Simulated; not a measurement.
# SiO2: relaxing cell and atoms and phonons

Aim: for SiO2, 2 runs in a chain (relaxing cell and atoms and phonons).

Method: DFT PBE+D3(BJ), scalar-relativistic, plane waves, PAW.

### Step 1. The starting structure

It takes space group P3_121 (No. 152, trigonal). The conventional cell has a = 4.916 Å, b = 4.916 Å, c = 5.409 Å, α = 90.00°, β = 90.00°, γ = 120.00°. Si (site symmetry 2) has 4 O at 1.61 Å as nearest neighbours. O (site symmetry 1) has 2 Si at 1.61 Å as nearest neighbours.

Coordinates:

```cif
data_structure
_symmetry_space_group_name_H-M 'P3_121'
_symmetry_Int_Tables_number 152
_cell_length_a 4.9158
_cell_length_b 4.9158
_cell_length_c 5.4091
_cell_angle_alpha 90.000
_cell_angle_beta 90.000
_cell_angle_gamma 120.000
_cell_volume 113.20
loop_
_atom_site_label
_atom_site_type_symbol
_atom_site_symmetry_multiplicity
_atom_site_Wyckoff_symbol
_atom_site_fract_x
_atom_site_fract_y
_atom_site_fract_z
_atom_site_occupancy
Si1 Si 3 a 0.53030 0.00000 0.33333 1
O1 O 6 c 0.14620 0.41420 0.88100 1
```

The structure rests on an entry of the Crystallography Open Database; cell or positions may have been set otherwise for this series.

### Step 2. Relaxing cell and atoms: SiO2, no spin

Contents of input.yaml:

```yaml
crystal:
  lattice:
    - [4.9158, 0.0, 0.0]
    - [-2.4579, 4.2572076799, 0.0]
    - [0.0, 0.0, 5.4091]
  atoms:
    - { symbol: Si, position: [0.5303, 0.0, 0.3333333333] }
    - { symbol: Si, position: [0.0, 0.5303, 0.6666666667] }
    - { symbol: Si, position: [0.4697, 0.4697, 0.0] }
    - { symbol: O, position: [0.1462, 0.4142, 0.881] }
    - { symbol: O, position: [0.5858, 0.732, 0.2143333333] }
    - { symbol: O, position: [0.268, 0.8538, 0.5476666667] }
    - { symbol: O, position: [0.4142, 0.1462, 0.119] }
    - { symbol: O, position: [0.732, 0.5858, 0.7856666667] }
    - { symbol: O, position: [0.8538, 0.268, 0.4523333333] }
scf:
  occupations: { method: fixed }
output:
  forces: true
  stress: true
  eigenvalues: true
  write_density: true
  write_potential: true
  elf: true
  volumetric_format: npy
hamiltonian:
  xc: pbe
  dispersion: d3bj
basis:
  ecutwfc: 700
kpoints:
  mp_grid: { grid: [4, 4, 4] }
relax:
  f_tol: 0.003
  max_steps: 80
  cell: { stress_tol: 0.05 }
```

Launch:

```sh
> dft run input.yaml --threads 4 --pin off --max-ram 8192MiB --backend cpu --events-out ev --progress --plain --runs-dir out
```

The program printed:

```text
Warning: RAYON_NUM_THREADS=4 ignored (pool sized by the plan → 4); use --threads N
Engine: dft, x86_64-unknown-linux-gnu
Pseudopotentials: kind: paw
Pseudopotential: Si, paw, valence charge 4, recommended cutoff 420 eV (normal), Si.paw
Pseudopotential: O, paw, valence charge 6, recommended cutoff 420 eV (normal), O.paw
Functional definition: PBE
  parameter kappa = 0.804
  parameter beta = 0.06672455060314922
  exchange = pbe_x(kappa = kappa, mu = beta*pi^2/3)
  correlation = pbe_c(beta = beta)
Crystal: 9 atoms, lattice volume = 113.199 Å³
Basis set: ecut = 700 eV, 4775 PW (Γ), exchange–correlation on 90×90×96 points (8 copies of the dense FFT grid, shifted against one another)
Bands: 33, of which v1, the nominal top of the filled ones, is band 24 counted from 1 (23 counted from 0)
Symmetry: 6 space group operations
Space group: P3121 (ITA 152), of the structure as read, at distance tolerance 4.8e-5 Å
k-points: 13 of 64 (time reversal used)
Non-local potential: Si, projectors of the file, l = 0: 2, l = 1: 2, l = 2: 2
Non-local potential: O, projectors of the file, l = 0: 2, l = 1: 2, l = 2: 1
PAW form: soft (Blöchl's): semilocal exchange-correlation on the pseudo side does not see the compensation charge
PAW one-centre angular grid: Si, 110 points (default); XC on 64 Gauss nodes
PAW one-centre angular grid: O, 110 points (default); XC on 64 Gauss nodes
Initial density: superposition of atomic densities (neutral atoms: chi_scale 0, normalization atom), corrected by the library's trained network
Initial wavefunctions: pseudopotential atomic-orbital guess
Functional: x = pbe(κ = 0.804, μ = 0.2195149727645171), c = pbe(β = 0.06672455060314922)
SCF iter   1: F=—  HF=-5323.441101 eV  |F-HF|=—  |Δ(HF+E_count)|=         —  Δρ=1.44e-3  dr2=9.41e-4  ethr=1.77e-3  ⟨swp⟩=4.9  Hψ=1959  notcnv=0  defer=83
preconditioner: auto → Resta (q_TF=auto, 2.365 Å⁻¹)  ε∞=3.0  [insulator: Δε(μ)=6.018 eV  Ē_g=17.044 eV  n_scr=22 (ndim 8)  ℏωp=24.2 eV  f_vac=0.115  ε∞_Penn≈3.0]
SCF iter   2: F=—  HF=-5323.442304 eV  |F-HF|=—  |Δ(HF+E_count)|=   1.20e-3  Δρ=7.19e-4  dr2=1.45e-4  ethr=1.96e-6  ⟨swp⟩=2.2  Hψ=830  notcnv=0  defer=90
SCF iter   3: F=—  HF=-5323.442607 eV  |F-HF|=—  |Δ(HF+E_count)|=   3.03e-4  Δρ=2.44e-4  dr2=3.62e-5  ethr=3.02e-7  ⟨swp⟩=2.0  Hψ=661  notcnv=0  defer=90
SCF iter   4: F=—  HF=-5323.442618 eV  |F-HF|=—  |Δ(HF+E_count)|=   1.19e-5  Δρ=4.20e-5  dr2=1.72e-6  ethr=7.54e-8  ⟨swp⟩=2.0  Hψ=634  notcnv=0  defer=85
SCF iter   5: F=—  HF=-5323.442621 eV  |F-HF|=—  |Δ(HF+E_count)|=   2.96e-6  Δρ=1.31e-5  dr2=1.90e-7  ethr=3.58e-9  ⟨swp⟩=2.0  Hψ=619  notcnv=0  defer=89
SCF iter   6: F=-5323.442622 eV  HF=-5323.442622 eV  |F-HF|=1.34e-8  |Δ(HF+E_count)|=   5.14e-7  Δρ=2.68e-6  dr2=6.57e-9  ethr=2.08e-10  ⟨swp⟩=18.8  Hψ=3833  notcnv=0
SCF 1 converged in 6 iterations: F = -5323.442622 eV  dr2 = 6.57e-9
relax step   1: F+E_penalty+E_count = -5323.44262192 eV  Δ(F+E_penalty+E_count) = +0.000e0 eV  max|allowed force component| = 3.509e-1 eV/Å  Δτ_max = 0.0000 Å  P = +5.065 GPa  Ω = 113.199 Å³  (6 SCF iters, dr2 threshold 1.00e-7 eV, accepted)
Crystal: 9 atoms, lattice volume = 114.445 Å³
Basis set: ecut = 700 eV, 4835 PW (Γ), exchange–correlation on 90×90×96 points (8 copies of the dense FFT grid, shifted against one another)
Initial density: handed on by an earlier stage of this run
Initial wavefunctions: those handed on with the density
iter 1 solved again at ethr=1.83e-5 eV; its pass at ethr=3.10e-3 eV (dr2=8.77e-3 eV) is discarded
SCF iter   1: F=—  HF=-5323.478393 eV  |F-HF|=—  |Δ(HF+E_count)|=         —  Δρ=2.74e-3  dr2=7.62e-3  ethr=1.83e-5  ⟨swp⟩=1.9  Hψ=1426  notcnv=0  defer=90
preconditioner: auto → Resta (q_TF=auto, 2.360 Å⁻¹)  ε∞=3.0  [insulator: Δε(μ)=5.915 eV  Ē_g=16.907 eV  n_scr=22 (ndim 8)  ℏωp=24.0 eV  f_vac=0.120  ε∞_Penn≈3.0]
SCF iter   2: F=—  HF=-5323.476000 eV  |F-HF|=—  |Δ(HF+E_count)|=   2.39e-3  Δρ=8.38e-4  dr2=7.47e-4  ethr=1.59e-5  ⟨swp⟩=2.0  Hψ=658  notcnv=0  defer=90
SCF iter   3: F=—  HF=-5323.475752 eV  |F-HF|=—  |Δ(HF+E_count)|=   2.49e-4  Δρ=3.64e-4  dr2=1.99e-4  ethr=1.56e-6  ⟨swp⟩=2.0  Hψ=648  notcnv=0  defer=89
SCF iter   4: F=—  HF=-5323.475710 eV  |F-HF|=—  |Δ(HF+E_count)|=   4.21e-5  Δρ=6.20e-5  dr2=5.02e-6  ethr=4.16e-7  ⟨swp⟩=3.2  Hψ=805  notcnv=0  defer=91
SCF iter   5: F=-5323.475715 eV  HF=-5323.475715 eV  |F-HF|=3.28e-7  |Δ(HF+E_count)|=   5.33e-6  Δρ=9.98e-6  dr2=1.14e-7  ethr=1.87e-9  ⟨swp⟩=17.7  Hψ=4133  notcnv=0
SCF 2 converged in 5 iterations: F = -5323.475715 eV  dr2 = 1.14e-7
relax step   2: F+E_penalty+E_count = -5323.47571533 eV  Δ(F+E_penalty+E_count) = -3.309e-2 eV  max|allowed force component| = 2.287e-1 eV/Å  Δτ_max = 0.0015 Å  P = +2.726 GPa  Ω = 114.445 Å³  energy of the carried Pulay correction = -2.975e-5 eV  (5 SCF iters, dr2 threshold 9.00e-7 eV, accepted)
Crystal: 9 atoms, lattice volume = 115.811 Å³
Basis set: ecut = 700 eV, 4859 PW (Γ), exchange–correlation on 90×90×96 points (8 copies of the dense FFT grid, shifted against one another)
iter 1 solved again at ethr=2.61e-5 eV; its pass at ethr=3.10e-3 eV (dr2=1.25e-2 eV) is discarded
SCF iter   1: F=—  HF=-5323.496104 eV  |F-HF|=—  |Δ(HF+E_count)|=         —  Δρ=3.31e-3  dr2=1.11e-2  ethr=2.61e-5  ⟨swp⟩=1.9  Hψ=1430  notcnv=0  defer=90
preconditioner: auto → Resta (q_TF=auto, 2.356 Å⁻¹)  ε∞=3.0  [insulator: Δε(μ)=5.807 eV  Ē_g=16.764 eV  n_scr=22 (ndim 8)  ℏωp=23.9 eV  f_vac=0.122  ε∞_Penn≈3.0]
SCF iter   2: F=—  HF=-5323.492548 eV  |F-HF|=—  |Δ(HF+E_count)|=   3.56e-3  Δρ=1.01e-3  dr2=1.21e-3  ethr=2.32e-5  ⟨swp⟩=2.0  Hψ=657  notcnv=0  defer=90
SCF iter   3: F=—  HF=-5323.492174 eV  |F-HF|=—  |Δ(HF+E_count)|=   3.74e-4  Δρ=4.20e-4  dr2=2.91e-4  ethr=2.53e-6  ⟨swp⟩=2.8  Hψ=680  notcnv=0  defer=90
SCF iter   4: F=—  HF=-5323.492048 eV  |F-HF|=—  |Δ(HF+E_count)|=   1.26e-4  Δρ=7.95e-5  dr2=9.04e-6  ethr=6.07e-7  ⟨swp⟩=2.5  Hψ=647  notcnv=0  defer=87
SCF iter   5: F=-5323.492057 eV  HF=-5323.492056 eV  |F-HF|=5.59e-7  |Δ(HF+E_count)|=   8.14e-6  Δρ=1.51e-5  dr2=2.19e-7  ethr=1.87e-9  ⟨swp⟩=18.5  Hψ=4232  notcnv=0
SCF 3 converged in 5 iterations: F = -5323.492057 eV  dr2 = 2.19e-7
relax step   3: F+E_penalty+E_count = -5323.49205687 eV  Δ(F+E_penalty+E_count) = -1.634e-2 eV  max|allowed force component| = 7.325e-2 eV/Å  Δτ_max = 0.0048 Å  P = +0.018 GPa  Ω = 115.811 Å³  energy of the carried Pulay correction = -6.203e-5 eV  (5 SCF iters, dr2 threshold 9.00e-7 eV, accepted)
[... 11 lines left out ...]
relax step   4: F+E_penalty+E_count = -5323.49877353 eV  Δ(F+E_penalty+E_count) = -6.717e-3 eV  max|allowed force component| = 4.792e-2 eV/Å  Δτ_max = 0.0406 Å  P = -0.053 GPa  Ω = 113.860 Å³  energy of the carried Pulay correction = -1.583e-5 eV  (6 SCF iters, dr2 threshold 3.35e-7 eV, accepted)
[... 9 lines left out ...]
relax step   5: F+E_penalty+E_count = -5323.49897363 eV  Δ(F+E_penalty+E_count) = -2.001e-4 eV  max|allowed force component| = 7.440e-3 eV/Å  Δτ_max = 0.0055 Å  P = +0.003 GPa  Ω = 113.551 Å³  energy of the carried Pulay correction = -8.426e-6 eV  (5 SCF iters, dr2 threshold 1.44e-7 eV, accepted)
[... 9 lines left out ...]
relax step   6: F+E_penalty+E_count = -5323.49897795 eV  Δ(F+E_penalty+E_count) = -4.318e-6 eV  max|allowed force component| = 1.545e-3 eV/Å  Δτ_max = 0.0010 Å  P = +0.004 GPa  Ω = 113.592 Å³  energy of the carried Pulay correction = -9.406e-6 eV  (5 SCF iters, dr2 threshold 3.46e-9 eV, accepted)
Initial wavefunctions: pseudopotential atomic-orbital guess (no wavefunctions were taken with the density)
iter 1 solved again at ethr=2.84e-8 eV; its pass at ethr=3.10e-3 eV (dr2=1.36e-5 eV) is discarded
SCF iter   1: F=—  HF=-5323.498977 eV  |F-HF|=—  |Δ(HF+E_count)|=         —  Δρ=3.04e-5  dr2=1.43e-8  ethr=2.84e-8  ⟨swp⟩=3.4  Hψ=3131  notcnv=0  defer=90
preconditioner: auto → Resta (q_TF=auto, 2.363 Å⁻¹)  ε∞=3.1  [insulator: Δε(μ)=5.859 eV  Ē_g=16.805 eV  n_scr=22 (ndim 8)  ℏωp=24.1 eV  f_vac=0.102  ε∞_Penn≈3.1]
SCF iter   2: F=—  HF=-5323.498974 eV  |F-HF|=—  |Δ(HF+E_count)|=   3.26e-6  Δρ=1.53e-5  dr2=3.83e-9  ethr=2.98e-11  ⟨swp⟩=3.0  Hψ=837  notcnv=0  defer=85
SCF iter   3: F=—  HF=-5323.498988 eV  |F-HF|=—  |Δ(HF+E_count)|=   1.43e-5  Δρ=7.67e-7  dr2=3.14e-10  ethr=7.99e-12  ⟨swp⟩=2.0  Hψ=697  notcnv=0  defer=85
SCF iter   4: F=-5323.498988 eV  HF=-5323.498988 eV  |F-HF|=1.10e-9  |Δ(HF+E_count)|=   4.54e-9  Δρ=2.25e-7  dr2=2.53e-11  ethr=1.00e-12  ⟨swp⟩=15.8  Hψ=3099  notcnv=0
SCF 7 converged in 4 iterations: F = -5323.498988 eV  dr2 = 2.53e-11
relax step   7: F+E_penalty+E_count = -5323.49898789 eV  Δ(F+E_penalty+E_count) = -9.934e-6 eV  max|allowed force component| = 1.548e-3 eV/Å  Δτ_max = 0.0000 Å  P = +0.004 GPa  Ω = 113.592 Å³  stress off target by 8.05e-3 GPa  SCF on the basis re-selected at this cell (its energy is not comparable with the rows above)  (4 SCF iters)
basis re-selected at this cell: Δ(F+E_penalty+E_count) = -9.934e-6 eV, ΔP = -0.000 GPa vs the last step (what re-selecting the basis moved, of the pressure what is left beyond the Pulay correction that the steps carried, after the strain that the cell walked since its last selection, with what the two solves' SCF thresholds leave and, on support functions, any second-order correction that the steps lacked; it is no measure of the basis error at this ecutwfc). This SCF's stress stands 8.05e-3 GPa from its target on what of the cell is left free (relax.cell.stress_tol is 5.00e-2 GPa) and its largest allowed force component is 1.55e-3 eV/Å (relax.f_tol is 3.00e-3 eV/Å): within both
SCF converged after 4 iterations
Free energy (F): -5323.498988 eV
Harris-Foulkes:  -5323.498988 eV  (|F-HF|=1.10e-9)
Internal energy: -5323.498988 eV  (E = F + TS)
E sigma→0 (E₀):  -5323.498988 eV
Fermi energy:    2.490498 eV
--- Per-component energies (eV) ---
  E_band       = -202.842620
  E_kinetic    = 1205.120492
  E_local      = -2912.761727  (includes V_loc(G=0)·N_el)
  E_nonlocal   = 360.525010
  E_hartree    = 1042.238286
  E_xc         = -612.376106
  E_vxc        = -710.767335  (∫ρ·V_xc dr)
  E_paw        = -2493.433146  (= ΣΔE_a)
  E_vpaw       = -229.437137  (= ΣTr[D̂ρ^β])
  E_aug_tail   = 0.001491  (compensation charges beyond the density's cutoff)
  E_ewald      = -1911.530767
  E_disp       = -1.282521  (pairwise vdW)
  E_smearing   = -0.000000  (= −TS)
  E_closure    = -0.000000  (closes the sum)
  Σ components = -5323.498988   (vs F -5323.498988, Δ=0.00e0)
--- Forces (eV/Å), atoms counted from 1 ---
  atom   1  Si     0.00010303     0.00000000     0.00000000
  atom   2  Si    -0.00005152     0.00008923    -0.00000000
  atom   3  Si    -0.00005152    -0.00008923     0.00000000
  atom   4  O     -0.00141190     0.00065144    -0.00136359
  atom   5  O      0.00014179    -0.00154846    -0.00136359
  atom   6  O      0.00127011     0.00089702    -0.00136359
  atom   7  O      0.00127011    -0.00089702     0.00136359
  atom   8  O     -0.00141190    -0.00065144     0.00136359
  atom   9  O      0.00014179     0.00154846     0.00136359
  max |Σ_I F_I| component: 4.32e-17 eV/Å
--- Stress (GPa, compression-positive) ---
        0.008053       0.000000       0.000000
        0.000000       0.008053       0.000000
        0.000000       0.000000      -0.004898
  P = ⅓ Tr σ = 0.0037 GPa (0.037 kbar)
--- Band table (eV; the first three rows and the last of 13) ---
  k-point 0: bands = ["-16.7776", "-15.2788", "-15.2788", "-14.6329", "-14.6329", "-14.6259", "-5.5713", "-5.5713", "-2.8054", "-2.7736", "-2.5762", "-2.5762", "-0.3549", "-0.3549", "-0.0985", "0.1372", "1.1277", "1.1277", "1.1600", "1.4968", "1.4968", "1.7169", "2.2366", "2.2366", "8.3491", "11.7103", "11.7103", "12.2792", "12.2792", "13.4668", "14.0023", "14.6948", "14.8147"]
  k-point 1: bands = ["-16.6570", "-15.8204", "-14.8428", "-14.6398", "-14.6293", "-14.6196", "-6.3397", "-4.5597", "-3.0326", "-2.8556", "-2.8311", "-2.2117", "-0.4416", "-0.1154", "-0.0325", "0.3289", "0.8474", "0.9953", "1.0791", "1.1176", "1.4186", "1.8814", "2.3239", "2.4031", "8.9543", "11.5542", "11.6233", "11.7533", "12.7289", "13.1738", "13.6717", "14.3853", "14.4617"]
  k-point 2: bands = ["-16.3164", "-16.3164", "-14.6722", "-14.6365", "-14.6365", "-14.6127", "-6.6276", "-3.6191", "-3.6191", "-2.9458", "-2.9458", "-2.0134", "-0.1519", "-0.1519", "-0.0521", "0.5655", "0.5655", "0.7918", "0.7918", "1.1115", "1.2909", "2.2351", "2.2351", "2.4436", "10.3148", "10.3148", "11.5625", "12.1082", "12.1082", "13.1927", "13.9826", "14.0021", "14.0021"]
  k-point 12: bands = ["-16.2082", "-15.8252", "-15.3056", "-14.7282", "-14.6820", "-14.6760", "-5.5511", "-4.5688", "-3.8678", "-2.5684", "-2.4728", "-2.2869", "-0.6597", "-0.4356", "0.0250", "0.3990", "0.6626", "0.8579", "1.3951", "1.5106", "1.5783", "1.8148", "1.9607", "2.1665", "11.0742", "11.6749", "12.0291", "12.3573", "12.7615", "12.8514", "13.0588", "13.6533", "13.7750"]
--- Relaxed structure (6 steps of the walk, 6 accepted, 1 SCFs on fresh bases) ---
  F+E_penalty+E_count = -5323.49898789 eV   max|allowed force component| = 1.548e-3 eV/Å   (the final SCF, on the basis selected at the relaxed cell)
  cell:  # Å, volume = 113.5916 Å³
    - [4.917658843413973, -1.3758205149707466e-19, -5.219017329709797e-34]
    - [-2.4588294217069864, 4.258817485541702, 1.3909012640654671e-33]
    - [-5.742745156070491e-34, 1.4356862890176227e-33, 5.423739426900929]
  atoms:
    - { symbol: Si, position: [0.5336080904447497, -1.83278164252036e-19, 0.3333333333333333] }
    - { symbol: Si, position: [-1.1102230246251565e-16, 0.5336080904447494, 0.6666666666666666] }
    - { symbol: Si, position: [0.46639190955525045, 0.4663919095552504, 1.5812520515113589e-19] }
    - { symbol: O, position: [0.13675296096238565, 0.4102454153577067, 0.8865184492243] }
    - { symbol: O, position: [0.5897545846422932, 0.7265075456046789, 0.2198517825576337] }
    - { symbol: O, position: [0.2734924543953211, 0.8632470390376143, 0.553185115890967] }
    - { symbol: O, position: [0.4102454153577068, 0.13675296096238565, 0.11348155077569963] }
    - { symbol: O, position: [0.7265075456046788, 0.589754584642293, 0.7801482174423665] }
    - { symbol: O, position: [0.8632470390376143, 0.27349245439532116, 0.446814884109033] }
```

Run time: 26 s. Hardware: 4 threads of Intel Xeon Platinum 8175M at 2.50GHz (Skylake/Cascade Lake), shared host; peak memory 0.59 GiB.

Relaxation path:

| step | energy from step 1 (eV/cell) | largest force component (eV/Å) | pressure (GPa) | volume (Å³) |
| --- | --- | --- | --- | --- |
| 1 | 0.0000 | 0.3509 | 5.06 | 113.20 |
| 2 | -0.0331 | 0.2287 | 2.73 | 114.44 |
| 3 | -0.0494 | 0.0733 | 0.02 | 115.81 |
| 4 | -0.0562 | 0.0479 | -0.05 | 113.86 |
| 5 | -0.0564 | 0.0074 | 0.00 | 113.55 |
| 6 | -0.0564 | 0.0015 | 0.00 | 113.59 |
| 7 | -0.0564 | 0.0015 | 0.00 | 113.59 |

Step 1 is the start. Step 7 repeats the geometry before it on a plane-wave basis chosen anew for that cell, so its energy need not be comparable with the rows above.

|  | before | after | change |
| --- | --- | --- | --- |
| a (Å) | 4.916 | 4.918 | 0.0 % |
| b (Å) | 4.916 | 4.918 | 0.0 % |
| c (Å) | 5.409 | 5.424 | +0.3 % |
| volume (Å³/atom) | 12.58 | 12.62 | +0.3 % |
| shortest distance (Å) | 1.607 | 1.623 | +1.0 % |
| space group (0.01 Å) | P3_121 | P3_121 | same |

The run keeps the 6 symmetry operations of the start, so it could not have lowered the symmetry.

Density in a lattice plane of the grid's cell (edges 4.92 and 5.42 Å, at 0.137 of the third edge), which holds O.

Values in e/Å³, 12 rows by 10 columns:
```
0.12 0.09 0.07 0.15 0.24 0.15 0.05 0.02 0.03 0.08
0.11 0.08 0.04 0.04 0.05 0.04 0.02 0.02 0.03 0.07
0.05 0.04 0.02 0.03 0.03 0.03 0.02 0.02 0.03 0.05
0.03 0.02 0.02 0.04 0.07 0.06 0.05 0.07 0.09 0.06
0.06 0.02 0.02 0.08 0.13 0.12 0.12 0.28 0.41 0.22
0.11 0.02 0.02 0.08 0.15 0.18 0.31 0.93 1.65 0.69
0.12 0.02 0.02 0.06 0.13 0.20 0.43 1.35 2.12 0.82
0.07 0.02 0.03 0.10 0.25 0.31 0.31 0.70 0.78 0.32
0.03 0.02 0.08 0.43 1.10 0.94 0.39 0.25 0.18 0.08
0.02 0.03 0.20 1.89 5.63 2.93 0.51 0.13 0.06 0.03
0.03 0.05 0.24 2.35 6.81 3.41 0.41 0.07 0.03 0.02
0.07 0.07 0.14 0.70 1.73 0.88 0.17 0.04 0.02 0.04
```
Columns run along the first of these edges and rows up along the second, over one cell in 10 and 12 even steps from the bottom left corner. Atoms in the plane (fractional): O at (0.41, 0.11).

ELF in the same plane.

Ten even steps from '0' (0.01) to '9' (0.85):
```
4320014678875310000234
5531001244432100001345
5532000000000000001245
4321000000000000000123
1110000000000000000001
0000000000000000010000
0000001222110001233210
1000012444210013566642
3100013444311136888875
5200012333211368999997
5200001122212489999998
5200000011111479999987
3100000122321258998875
1000023567763124666542
0000257899997421222210
0001479998999741110000
0002589975689852100000
0001489963589852000000
0000369988899741000000
2100147999998630000012
```
Columns run along the first of these edges and rows up along the second, over one cell in 22 and 20 even steps from the bottom left corner. Atoms in the plane (fractional): O at (0.41, 0.11).

Both are smooth fields of the valence electrons: close to the nuclei they are not physical.

The highest ELF values outside the cores: 0.86 beside O, off the lines to its neighbours, 0.6 Å from O; 0.86 on the O–Si line, 0.7 Å from O.

(Continued in part 2 of 2.)
